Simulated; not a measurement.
## AlGaAs2: band structure with LDA

The system is AlGaAs2.

```xyz
4
Lattice="2.0057 1.1580 6.5459 -2.0057 1.1580 6.5459 0.0000 -2.3159 6.5459" Properties=species:S:1:pos:R:3 pbc="T T T"
As    0.0000    0.0000    7.3588
As    0.0000    0.0000   17.1860
Ga    0.0000    0.0000    9.8163
Al    0.0000    0.0000    0.0047
```

The cell comes from a database or a generator and needn't be the stable form of this composition.

- Program: an electronic-structure code
- Task: band structure
- Functional: LDA
- Potentials or basis: built-in PAW
- Cutoff: 420 eV (not typed: the program's choice for these potentials)
- k mesh: 8 × 8 × 8
- Occupations: fermi-dirac, width 0.05 eV
- Spin: no spin polarisation
- Path: [["G", "L", "B1"], ["B", "Z", "G", "X"], ["Q", "F", "P1", "Z"], ["L", "P"]]
- Points for each segment of the path: 14

- Pressure: -2.0 GPa
- Largest force: 0.061 eV/Å
- Band gap on the k mesh: 0.69 eV, direct
- Band gap along the path: 0.69 eV, direct

Forces on the atoms (eV/Å):
```
As   0.000  0.000  0.052
As   0.000  0.000 -0.061
Ga   0.000  0.000 -0.013
Al   0.000  0.000  0.022
```

Levels at the corners of the path, in eV from the valence-band top:
```csv
point,band 20,band 21,band 22,band 23,band 24,band 25,band 26,band 27
Γ,-1.00,-0.03,0.00,0.00,0.69,1.76,3.96,3.96
L,-3.08,-2.88,-1.87,-1.77,2.20,2.36,4.77,4.91
B1,-3.53,-3.46,-1.93,-1.89,2.31,2.81,5.33,5.59
B,-3.53,-3.46,-1.93,-1.89,2.31,2.81,5.33,5.59
Z,-0.72,-0.72,-0.45,-0.45,1.48,2.23,4.61,4.61
Γ,-1.00,-0.03,0.00,0.00,0.69,1.76,3.96,3.96
X,-3.74,-3.32,-2.10,-1.81,2.18,3.67,4.22,5.71
Q,-3.74,-3.32,-2.10,-1.81,2.18,3.67,4.22,5.71
F,-2.41,-2.41,-0.98,-0.98,1.16,1.38,2.09,4.60
P1,-2.51,-2.33,-1.67,-1.11,1.47,1.87,2.43,4.41
Z,-0.72,-0.72,-0.45,-0.45,1.48,2.23,4.61,4.61
L,-3.08,-2.88,-1.87,-1.77,2.20,2.36,4.77,4.91
P,-2.51,-2.33,-1.67,-1.11,1.47,1.87,2.43,4.41
```

It took 16 s on 2 threads of Intel(R) Xeon(R) 6975P-C (Granite Rapids), with other jobs on the host, peak memory 0.48 GiB.

Caveat: the PAW data sets come from PBE, with cores solved anew for the run's functional, which leaves a small shift of forces and pressure.
